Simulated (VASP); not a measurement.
# InP (F-43m) in VASP: notebook

One crystal, InP, is run at these levels: LDA, PBE, HSE06; tasks: single point, relaxation of cell and atoms.

All numbers are computed with VASP 6.6.1; they aren't measurements. Logs are shortened: lines on timing, memory, paths and dates and some standing lists are left out, and cuts for length are marked.

**Experimental background.**

From a printed reference work, data compilation, for a bulk crystal of InP at 1.6 K: band gap 1.4236 eV (direct).

The runs below are set against these values where they give the same quantity.

## (1) The structure

It takes space group F-43m (No. 216, cubic). Conventional cell: a = 5.861 Å, b = 5.861 Å, c = 5.861 Å, α = 90.00°, β = 90.00°, γ = 90.00°. Around In (site symmetry -43m) lie 4 P at 2.54 Å. P (site symmetry -43m) is surrounded by 4 In at 2.54 Å.

## (2) Single point, LDA (grid = ENCUT=520 dk=0.45 cell=3x3x2 ISMEAR=0 SIGMA=0.05 LREAL=Auto EDIFF=1e-06)

Input file INCAR:

```
  ALGO = Fast
  EDIFF = 1E-6
  ENCUT = 520
  GGA = CA
  ISIF = 2
  ISMEAR = 0
  KPAR = 2
  LASPH = T
  LCHARG = F
  LREAL = Auto
  LWAVE = F
  NBANDS = 174
  NCORE = 1
  NELM = 120
  PREC = Accurate
  SIGMA = 0.05
```

Input file KPOINTS:

```
k-points
0
Gamma
  2 2 3
```

Input file POSCAR:

```
InP
1.0
    0.0000000000      8.7915000000      8.7915000000
    8.7915000000      0.0000000000      8.7915000000
    5.8610000000      5.8610000000      0.0000000000
In P
18 18
Direct
    0.0000000000      0.0000000000      0.0000000000
    0.0000000000      0.0000000000      0.5000000000
    0.0000000000      0.3333333333      0.0000000000
    0.0000000000      0.3333333333      0.5000000000
    0.0000000000      0.6666666667      0.0000000000
    0.0000000000      0.6666666667      0.5000000000
    0.3333333333      0.0000000000      0.0000000000
    0.3333333333      0.0000000000      0.5000000000
    0.3333333333      0.3333333333      0.0000000000
    0.3333333333      0.3333333333      0.5000000000
    0.3333333333      0.6666666667      0.0000000000
    0.3333333333      0.6666666667      0.5000000000
    0.6666666667      0.0000000000      0.0000000000
    0.6666666667      0.0000000000      0.5000000000
    0.6666666667      0.3333333333      0.0000000000
    0.6666666667      0.3333333333      0.5000000000
    0.6666666667      0.6666666667      0.0000000000
    0.6666666667      0.6666666667      0.5000000000
    0.2500000000      0.2500000000      0.3750000000
    0.2500000000      0.2500000000      0.8750000000
    0.2500000000      0.5833333333      0.3750000000
    0.2500000000      0.5833333333      0.8750000000
    0.2500000000      0.9166666667      0.3750000000
    0.2500000000      0.9166666667      0.8750000000
    0.5833333333      0.2500000000      0.3750000000
    0.5833333333      0.2500000000      0.8750000000
    0.5833333333      0.5833333333      0.3750000000
    0.5833333333      0.5833333333      0.8750000000
    0.5833333333      0.9166666667      0.3750000000
    0.5833333333      0.9166666667      0.8750000000
    0.9166666667      0.2500000000      0.3750000000
    0.9166666667      0.2500000000      0.8750000000
    0.9166666667      0.5833333333      0.3750000000
    0.9166666667      0.5833333333      0.8750000000
    0.9166666667      0.9166666667      0.3750000000
    0.9166666667      0.9166666667      0.8750000000
```

Potentials or basis: VASP PAW LDA potentials, release 64 (In_d, P).

On the command line:

```
$ cat potpaw_LDA.64/In_d/POTCAR potpaw_LDA.64/P/POTCAR > POTCAR
$ mpirun -np 4 vasp_std > vasp.out
```

OUTCAR:

```text
EDIFF = 1E-6
   ENCUT = 520
   GGA = CA
   ISIF = 2
   ISMEAR = 0
   LASPH = T
   LREAL = Auto
   NELM = 120
   PREC = Accurate

 Found      6 irreducible k-points:

 Following reciprocal coordinates:
            Coordinates               Weight
  0.000000  0.000000  0.000000      1.000000
  0.500000  0.000000  0.000000      2.000000
  0.500000  0.500000  0.000000      1.000000
  0.000000  0.000000  0.333333      2.000000
  0.500000  0.000000  0.333333      4.000000
  0.500000  0.500000  0.333333      2.000000
   k-points           NKPTS =      6   k-points in BZ     NKDIM =      6   number of bands    NBANDS=    174
   number of dos      NEDOS =    301   number of ions     NIONS =     36
   total plane-waves  NPLWV = 589824
   dimension x,y,z NGX =    96 NGY =   96 NGZ =   64
   dimension x,y,z NGXF=   192 NGYF=  192 NGZF=  128
   ions per type =              18  18
   NGX,Y,Z   is equivalent  to a cutoff of  12.84, 12.84, 12.84 a.u.
   NGXF,Y,Z  is equivalent  to a cutoff of  25.67, 25.67, 25.67 a.u.
 SYSTEM =  unknown system
   PREC   = accura    normal or accurate (medium, high low for compatibility)
   ISTART =      0    job   : 0-new  1-cont  2-samecut
   ICHARG =      2    charge: 1-file 2-atom 10-const
   ISPIN  =      1    spin polarized calculation?
   LNONCOLLINEAR =      F non collinear calculations
   LSORBIT =      F    spin-orbit coupling
   LASPH  =      T    aspherical Exc in radial PAW
   ENCUT  =  520.0 eV  38.22 Ry    6.18 a.u.  23.12 23.12 15.41*2*pi/ulx,y,z
   NELM   =    120;   NELMIN=  2; NELMDL= -5     # of ELM steps
   EDIFF  = 0.1E-05   stopping-criterion for ELM
   LREAL  =      T    real-space projection
   EDIFFG = 0.1E-04   stopping-criterion for IOM
   NSW    =      0    number of steps for IOM
   IBRION =     -1    ionic relax: 0-MD 1-quasi-New 2-CG
   NFREE  =      0    steps in history (QN), initial steepest desc. (CG)
   ISIF   =      2    stress and relaxation
   ISYM   =      2    0-nonsym 1-usesym 2-fastsym
   POTIM  = 0.5000    time-step for ionic-motion
   TEBEG  =    0.0;   TEEND  =   0.0 temperature during run
   PSTRESS=    0.0 pullay stress
   NELECT =     324.0000    total number of electrons
   NUPDOWN=      -1.0000    fix difference up-down
   EMIN   =  10.00;   EMAX   =-10.00  energy-range for DOS
   EFERMI =   0.00;   METHOD = LEGACY
   ISMEAR =     0;   SIGMA  =   0.05  broadening in eV -4-tet -1-fermi 0-gaus
   EFERMI_NEDOS =   21; number of points for ismear=-14 and -15
   IALGO  =     68    algorithm
   IMIX   =      4    mixing-type and parameters
     AMIX     =   0.40;   BMIX     =  1.00
     AMIX_MAG =   1.60;   BMIX_MAG =  1.00
  volume/ion in A,a.u.               =      25.17       169.83
  Fermi-wavevector in a.u.,A,eV,Ry     =   1.162021  2.195901 18.371846  1.350293
  Thomas-Fermi vector in A             =   2.298587
   LORBIT       =      0    0 simple, 1 ext, 2 COOP (PROOUT), +10 PAW based schemes
   GGA     = CA    functional components
   LHFCALC =     F    Hartree Fock is set to
   AEXX    =    0.0000 exact exchange contribution
   IVDW    =     0    specifies the selected vdW correction
   LEPSILON=     F    determine dielectric tensor
   LRPA    =     F    only Hartree local field effects (RPA)
 non-spin polarized calculation
 RMM-DIIS sequential band-by-band and
 Gauss-broadening in eV      SIGMA  =   0.05
  energy-cutoff  :      520.00
  volume of cell :      906.00
 maximum number of plane-waves:     24463
 NGX is ok and might be reduce to    96
   NGX = 47   NGY = 47   NGZ = 31

 number of electron     324.0000086 magnetization

 Free energy of the ion-electron system (eV)
  ---------------------------------------------------
  ext. energy  EPLUGINS =         0.00000000
  ---------------------------------------------------
  free energy    TOTEN  =      -173.86100569 eV

  energy without entropy =     -173.86100569  energy(sigma->0) =     -173.86100569

 E-fermi :   5.2546     XC(G=0):  -9.6091

 val. band max:        5.0158500217   @ k =   0.0000   0.0000   0.0000
 cond. band min:       5.5231014965   @ k =   0.0000   0.0000   0.0000
 fundamental gap:      0.5072514748
 Fermi energy:         5.2545915629

 k-point     1 :       0.0000    0.0000    0.0000
  band No.  band energies     occupation
      1      -9.3407      2.00000
      2      -9.3407      2.00000
      3      -9.3407      2.00000
      4      -9.3407      2.00000
      5      -9.3241      2.00000
      6      -9.3241      2.00000
[... 166 lines left out ...]
    173       7.1037      0.00000
    174       7.1242      0.00000

 k-point     2 :       0.5000    0.0000    0.0000
  band No.  band energies     occupation
      1      -9.3638      2.00000
      2      -9.3407      2.00000
      3      -9.3407      2.00000
      4      -9.3392      2.00000
      5      -9.3392      2.00000
      6      -9.3102      2.00000
[... 166 lines left out ...]
    173       7.5395      0.00000
    174       7.5967      0.00000

 k-point     3 :       0.5000    0.5000    0.0000
  band No.  band energies     occupation
      1      -9.3638      2.00000
      2      -9.3407      2.00000
      3      -9.3407      2.00000
      4      -9.3407      2.00000
      5      -9.3407      2.00000
      6      -9.3196      2.00000
[... 166 lines left out ...]
    173       7.5163      0.00000
    174       7.5884      0.00000

 k-point     4 :       0.0000    0.0000    0.3333
  band No.  band energies     occupation
      1      -9.3407      2.00000
      2      -9.3241      2.00000
      3      -9.3241      2.00000
      4      -9.3208      2.00000
      5      -9.3208      2.00000
      6      -9.3208      2.00000
[... 166 lines left out ...]
    173       7.5700      0.00000
    174       7.6242      0.00000

 k-point     5 :       0.5000    0.0000    0.3333
  band No.  band energies     occupation
      1      -9.3407      2.00000
      2      -9.3407      2.00000
      3      -9.3392      2.00000
      4      -9.3196      2.00000
      5      -9.3196      2.00000
      6      -9.3196      2.00000
[... 166 lines left out ...]
    173       7.8359      0.00000
    174       8.2761      0.00000

 k-point     6 :       0.5000    0.5000    0.3333
  band No.  band energies     occupation
      1      -9.3407      2.00000
      2      -9.3392      2.00000
      3      -9.3392      2.00000
      4      -9.3196      2.00000
      5      -9.3196      2.00000
      6      -9.3102      2.00000
[... 166 lines left out ...]
    173       8.2039      0.00000
    174       8.4008      0.00000

------------------------ aborting loop because EDIFF is reached ----------------------------------------

  FORCE on cell =-STRESS in cart. coord.  units (eV):
  Direction    XX          YY          ZZ          XY          YZ          ZX
  --------------------------------------------------------------------------------------
  -------------------------------------------------------------------------------------
  Total       -6.8590714     -6.8590714     -6.8598955      0.0001258      0.0001658      0.0001657
  in kB      -12.1296488    -12.1296488    -12.1311062      0.0002225      0.0002932      0.0002930
  external PRESSURE =     -12.1301346 kB  Pullay stress =       0.0000000 kB

 VOLUME and BASIS-vectors are now :
 -----------------------------------------------------------------------------
  energy-cutoff  :      520.00
  volume of cell :      906.00
      direct lattice vectors                 reciprocal lattice vectors
     0.000000000  8.791500000  8.791500000    -0.056873116  0.056873116  0.056873116
     8.791500000  0.000000000  8.791500000     0.056873116 -0.056873116  0.056873116
     5.861000000  5.861000000  0.000000000     0.085309674  0.085309674 -0.085309674

 POSITION                                       TOTAL-FORCE (eV/Angst)
 -----------------------------------------------------------------------------------
      0.00000      0.00000      0.00000        -0.000002     -0.000002      0.000001
      2.93050      2.93050      0.00000        -0.000002     -0.000002      0.000001
      2.93050      0.00000      2.93050        -0.000002     -0.000002      0.000001
      5.86100      2.93050      2.93050        -0.000002     -0.000002      0.000001
      5.86100      0.00000      5.86100        -0.000002     -0.000002      0.000001
      8.79150      2.93050      5.86100        -0.000002     -0.000002      0.000001
[... 28 lines left out ...]
     10.25675     10.25675     16.11775         0.000002      0.000002     -0.000001
     13.18725     13.18725     16.11775         0.000002      0.000002     -0.000001
 -----------------------------------------------------------------------------------
    total drift:                               -0.000076     -0.000076     -0.000046

  FREE ENERGIE OF THE ION-ELECTRON SYSTEM (eV)
  ---------------------------------------------------
  free  energy   TOTEN  =      -173.8610056897 eV

  energy  without entropy=     -173.8610056897  energy(sigma->0) =     -173.86100569
```

Wall time 19 min (4 MPI ranks of Intel Xeon Platinum 8488C (Sapphire Rapids), shared host); peak memory 0.72 GiB.

These settings aren't checked as converged: the numbers below hold their error.

What came out:

| Quantity | Value |
| --- | --- |
| Free energy | -173.8610 eV |
| Pressure | -1.2 GPa |
| Band gap on the k mesh | 0.51 eV |

Caveat: spin-orbit coupling is left out, which moves the levels of the heavy elements.

## (3) Single point, PBE

Input file INCAR:

```
  PREC = Accurate
  ENCUT = 520
  EDIFF = 1E-7
  ISMEAR = 0
  SIGMA = 0.012
  LREAL = False
  LASPH = True
  NELM = 80
  ALGO = Normal
  ISIF = 2
  LWAVE = False
  LCHARG = False
  GGA = PE
  NBANDS = 16
```

Input file KPOINTS:

```
regular mesh
0
Gamma
  8 8 8
```

Input file POSCAR:

```
InP
1.0
    0.0000000000      2.9305000000      2.9305000000
    2.9305000000      0.0000000000      2.9305000000
    2.9305000000      2.9305000000      0.0000000000
In P
1 1
Direct
    0.0000000000      0.0000000000      0.0000000000
    0.7500000000      0.7500000000      0.7500000000
```

Potentials or basis: VASP PAW PBE potentials, release 64 (In_d, P).

On the command line:

```
$ cat potpaw_PBE.64/In_d/POTCAR potpaw_PBE.64/P/POTCAR > POTCAR
$ mpirun -np 1 vasp_std > vasp.out
```

It took 15 s on 1 thread of Intel Xeon Platinum 8488C (Sapphire Rapids), shared host; peak memory 0.17 GiB.

Results (log left out):

- Free energy: -8.3808 eV
- Pressure: 3.3 GPa
- Band gap on the k mesh: 0.71 eV, direct

Levels at points of the mesh, in eV from the valence-band top:
```
           k point  band 6  band 7  band 8  band 9  band 10  band 11  band 12  band 13
(0.00, 0.00, 0.00)  -11.52    0.00    0.00    0.00     0.71     4.09     4.09     4.09
(0.50, 0.00, 0.00)   -9.79   -5.73   -0.97   -0.97     1.50     4.81     4.81     7.10
(0.50, 0.50, 0.00)   -9.14   -5.75   -2.32   -2.32     1.76     2.27     9.21     9.60
```

Caveat: spin-orbit coupling is left out, which moves the levels of the heavy elements.

## (4) Single point, PBE

Input file INCAR:

```
SYSTEM = InP
PREC     = Accurate       ! precision mode
ENCUT    = 520            ! plane-wave cutoff, eV
EDIFF    = 1E-6           ! SCF threshold, eV
ISMEAR   = 0              ! smearing method
SIGMA    = 0.017          ! smearing width, eV
LREAL    = .False.        ! projectors in reciprocal space
LASPH    = .True.         ! aspherical terms in the spheres
NELM     = 60             ! most SCF steps
ALGO     = Fast           ! electronic algorithm
ISIF     = 2              ! what is computed and relaxed
LWAVE    = .False.        ! write WAVECAR
LCHARG   = .True.         ! write CHGCAR
GGA      = PE             ! functional
LELF     = .True.         ! ELF
LVHAR    = .True.
```

Input file KPOINTS:

```
regular mesh
0
Gamma
  8 8 8
  0 0 0
```

POSCAR is that of step 3.

On the command line:

```
$ cat potpaw_PBE.64/In_d/POTCAR potpaw_PBE.64/P/POTCAR > POTCAR
$ mpirun -np 1 vasp_std > vasp.out
```

Run time: 26 s. Hardware: 1 thread of Intel Xeon Platinum 8488C (Sapphire Rapids), shared host; peak memory 0.18 GiB.

The run converged. Its results:

* Free energy: -8.3808 eV
* Pressure: 3.3 GPa
* Band gap on the k mesh: 0.71 eV, direct

Levels at points of the mesh, in eV from the valence-band top:
| k point | band 5 | band 6 | band 7 | band 8 | band 9 | band 10 | band 11 | band 12 | band 13 |
| --- | --- | --- | --- | --- | --- | --- | --- | --- | --- |
| (0.00, 0.00, 0.00) | -14.03 | -11.52 | 0.00 | 0.00 | 0.00 | 0.71 | 4.09 | 4.09 | 4.09 |
| (0.50, 0.00, 0.00) | -14.02 | -9.79 | -5.73 | -0.97 | -0.97 | 1.50 | 4.81 | 4.81 | 7.10 |
| (0.50, 0.50, 0.00) | -14.00 | -9.14 | -5.75 | -2.32 | -2.32 | 1.76 | 2.27 | 9.23 | 9.60 |

Caveat: spin-orbit coupling is left out, which moves the levels of the heavy elements.

## (5) Relaxation of cell and atoms, HSE06

POSCAR is that of step 4.

Input file INCAR.step1:

```
SYSTEM = InP
  ALGO = Normal
  EDIFF = 1E-5
  ENCUT = 600
  GGA = PE
  ISMEAR = -1
  LASPH = .True.
  LCHARG = .False.
  LREAL = .False.
  LWAVE = .True.
  NELM = 60
  PREC = Accurate
  SIGMA = 0.05
```

Input file INCAR.step2:

```
SYSTEM = InP
  ALGO = Normal
  EDIFF = 1E-7
  EDIFFG = -0.01
  ENCUT = 600
  GGA = PE
  HFSCREEN = 0.2
  IBRION = 2
  ISIF = 3
  ISMEAR = -1
  ISTART = 1
  LASPH = .True.
  LCHARG = .False.
  LHFCALC = .True.
  LREAL = .False.
  LWAVE = .False.
  NELM = 60
  NSW = 40
  PREC = Accurate
  PRECFOCK = Fast
  SIGMA = 0.05
```

Input file KPOINTS:

```
k-points
0
Gamma
  4 4 4
  0 0 0
```

On the command line:

```
$ cat potpaw_PBE.64/In_d/POTCAR potpaw_PBE.64/P/POTCAR > POTCAR
$ cp INCAR.step1 INCAR
$ mpirun -np 1 vasp_std > vasp.out
$ cp INCAR.step2 INCAR
$ mpirun -np 1 vasp_std > vasp.out
```

Wall time 12 min (1 thread of Intel Xeon Platinum 8488C (Sapphire Rapids), shared host); peak memory 0.32 GiB.

The run converged. Its results:

```yaml
Free_energy: -9.9322 eV
Relaxed_volume: 25.75 Å³/atom
Relaxed_cell: a = 4.176 Å, b = 4.176 Å, c = 4.176 Å, α = 60.00°, β = 60.00°, γ = 60.00°
Space_group_after_relaxing_to_0.05_Å: F-43m (No. 216)
Energy_gained_by_relaxing: 2.9 meV/atom
Ionic_steps: 3
Pressure_after_relaxing: 0.0 GPa
Band_gap_on_the_k_mesh: 1.41 eV, direct
```

The path:
| step | energy change (eV) | largest force (eV/Å) | pressure (GPa) | volume (Å³) |
| --- | --- | --- | --- | --- |
| 1 | 0.0000 | 0.0000 | 1.58 | 50.33 |
| 2 | -0.0038 | 0.0000 | -0.89 | 52.17 |
| 3 | -0.0058 | 0.0000 | -0.02 | 51.49 |

Final structure:
```yaml
crystal:
  lattice:
    - [0.00000, 2.95281, 2.95281]
    - [2.95281, 0.00000, 2.95281]
    - [2.95281, 2.95281, 0.00000]
  atoms:
    - { symbol: In, position: [0.00000, 0.00000, 0.00000] }
    - { symbol: P, position: [0.75000, 0.75000, 0.75000] }
```

Levels at points of the mesh, in eV from the valence-band top:
```
           k point  band 5  band 6  band 7  band 8  band 9  band 10  band 11  band 12  band 13
(0.00, 0.00, 0.00)  -15.72  -12.57    0.00    0.00    0.00     1.41     4.93     4.93     4.93
(0.50, 0.00, 0.00)  -15.71  -10.77   -6.12   -1.03   -1.03     2.23     5.67     5.67     8.02
(0.50, 0.50, 0.00)  -15.69  -10.08   -6.14   -2.46   -2.46     2.43     3.02    10.31    10.77
```

Caveat: the k mesh is coarse (spacing up to 0.46 Å⁻¹), so the values aren't converged, least of all with exact exchange; the PAW data sets were made with another functional, which shifts forces and pressure a little; spin-orbit coupling is left out, which moves the levels of the heavy elements. Zero-point motion and thermal expansion aren't in these numbers.

## (6) The reference run

An earlier run on the cell as given: functional PBEsol; potentials or basis VASP PAW PBE potentials, release 64 (In_d, P); cutoff 520 eV; k mesh 8 × 8 × 8; occupations fermi-dirac, width 0.05 eV; no spin polarisation.

- Pressure: 0.6 GPa
- Band gap on the k mesh: 0.61 eV, direct

## (7) The runs side by side

| task | level | cell | k mesh | cutoff (eV) | smearing | grid for exact exchange (PRECFOCK) | screening parameter | ladder | mesh quality | gap on the mesh (eV) | pressure (GPa) |
| --- | --- | --- | --- | --- | --- | --- | --- | --- | --- | --- | --- |
| single point | PBE | as given | 8 × 8 × 8 | 520 | gaussian 0.012 eV | - | - | - | not flagged | 0.71 | 3.3 |
| single point | PBE | as given | 8 × 8 × 8 | 520 | gaussian 0.017 eV | - | - | - | not flagged | 0.71 | 3.3 |
| relaxation of cell and atoms | HSE06 | relaxed | 4 × 4 × 4 | 600 | fermi-dirac 0.05 eV | Fast | 0.2 1/A | - | coarse | 1.41 | 0.0 |
| single point | PBEsol | as given | 8 × 8 × 8 | 520 | fermi-dirac 0.05 eV | - | - | free | not flagged | 0.61 | 0.6 |

Alike in all rows: potentials or basis VASP PAW PBE potentials, release 64 (In_d, P); no spin polarisation.

Caveats: some runs use coarse meshes; spin-orbit coupling is left out, which moves the levels of the heavy elements; the PAW data sets were made with another functional, which shifts forces and pressure a little (some runs).

Total energies depend on the potentials used, so only differences within one code and one set of settings carry meaning.

## (8) Against experiment

Step 3. Measured gap of InP: 1.4236 eV (direct; 1.6 K; a printed reference work, data compilation). This calculation gives 0.71 eV (-0.71 eV). Spin-orbit coupling on In is left out. The value is that of PBE, without temperature or zero-point motion. Semilocal functionals fall short of measured gaps as a rule.

Step 4. Against the measured gap of InP, 1.4236 eV (direct; 1.6 K; a printed reference work, data compilation), the calculated 0.71 eV is off by -0.71 eV. Spin-orbit coupling on In is left out. The value is that of PBE, without temperature or zero-point motion. Semilocal functionals fall short of measured gaps as a rule.
